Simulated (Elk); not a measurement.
Runs of Elk 11.2.3 (patched build) on Si. Symmetry: Fd-3m, No. 227, cubic system. Conventional cell: a = 5.444 Å, b = 5.444 Å, c = 5.444 Å, α = 90.00°, β = 90.00°, γ = 90.00°. Si (site symmetry -43m) is surrounded by 4 Si at 2.36 Å. 

| task | level | potentials or basis | tasks | gmaxvr | lmaxapw | nxlo | lorbcnd | rgkmax | gap on the mesh (eV) | V0 of scaled cells (Å³/atom) | B0 (GPa) |
| --- | --- | --- | --- | --- | --- | --- | --- | --- | --- | --- | --- |
| single point | PBE | APW+lo converged | [0, 33, 43, 53] | 20 | 10 | 2 | yes | 10 | 0.63 | - | - |
| single point | PBEsol | APW+lo converged | [0, 33, 43, 53] | 20 | 10 | 2 | yes | 10 | 0.52 | - | - |
| equation of state | PBEsol | APW+lo converged | - | 20 | 10 | 2 | yes | 10 | - | 20.05 | 94 |
| equation of state | PBE | APW+lo converged | - | 20 | 10 | 2 | yes | 10 | - | (b) | 89 |
| band structure | LDA | APW+lo | [0, 21] | 14 | 9 | - | - | 8 | (a) | - | - |
| equation of state | LDA | APW+lo converged | - | 20 | 10 | 2 | yes | 10 | - | 19.70 | 96 |
| band structure | PBEsol | APW+lo | [0, 21] | 14 | 9 | - | - | 8 | 0.52 | - | - |
| single point | PBE | APW+lo | [0] | 14 | 9 | - | - | 8 | 0.63 | - | - |

Alike in all rows: no spin polarisation; cell as given; k mesh 8 × 8 × 8; smearing fermi-dirac 0.05 eV.

Q: Fill in the values left out.

A: (a) 0.53; (b) 20.46.

A k mesh can miss the band edges.

Not every run made on this cell is shown here.

Wall times with 2 atoms in the input: LDA band structure, 10 s on 2 threads; PBEsol band structure, 11 s on 2 threads; PBE single point (3 runs), 3.6 s to 1.8 min each on 4 threads; LDA equation of state, 2.9 min on 4 threads; PBEsol single point (2 runs), 97 s to 6.4 min each on 4 threads. They ran on various Arm Neoverse and Intel Xeon processors. This isn't a like-for-like benchmark. The hosts were shared, so the times are rough.
